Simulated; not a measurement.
**IrPt: the effect of functional**

The system is IrPt.

```xyz
2
Lattice="1.3924 0.8039 4.4997 -1.3924 0.8039 4.4997 0.0000 -1.6078 4.4997" Properties=species:S:1:pos:R:3 pbc="T T T"
Pt    0.0000    0.0000    6.7495
Ir    0.0000    0.0000    0.0000
```

The cell comes from a database or a generator and needn't be the stable form of this composition.

Alike in all runs:

- Program: an electronic-structure code
- Task: band structure
- Potentials or basis: built-in PAW
- k mesh: 6 × 6 × 6
- Occupations: fermi-dirac, width 0.05 eV
- Spin: no spin polarisation

Task: One run gave: pressure -12.2 GPa. Which functional did it use?
A. r2SCAN
B. LDA
C. PBEsol

Result: C.

| functional | cutoff | pressure (GPa) |
| --- | --- | --- |
| LDA | 420 eV (not typed: the program's choice for these potentials) | -17.5 |
| PBEsol | 420 eV (not typed: the program's choice for these potentials) | -12.2 |
| r2SCAN | 500 eV (not typed: the program's choice for these potentials) | -8.2 |

Caveats: all runs use coarse meshes; the PAW data sets come from PBE, with cores solved anew for the run's functional, which leaves a small shift of forces and pressure.

Wall time of the runs with 2 atoms in the input: PBEsol band structure, 4 s; LDA band structure, 4.6 s; r2SCAN band structure, 7.4 s. They ran on 2 threads of Intel Xeon at 2.5 GHz (Skylake/Cascade Lake). The times give a sense of scale, and aren't a controlled comparison. The hosts were shared, and the program was a development build.
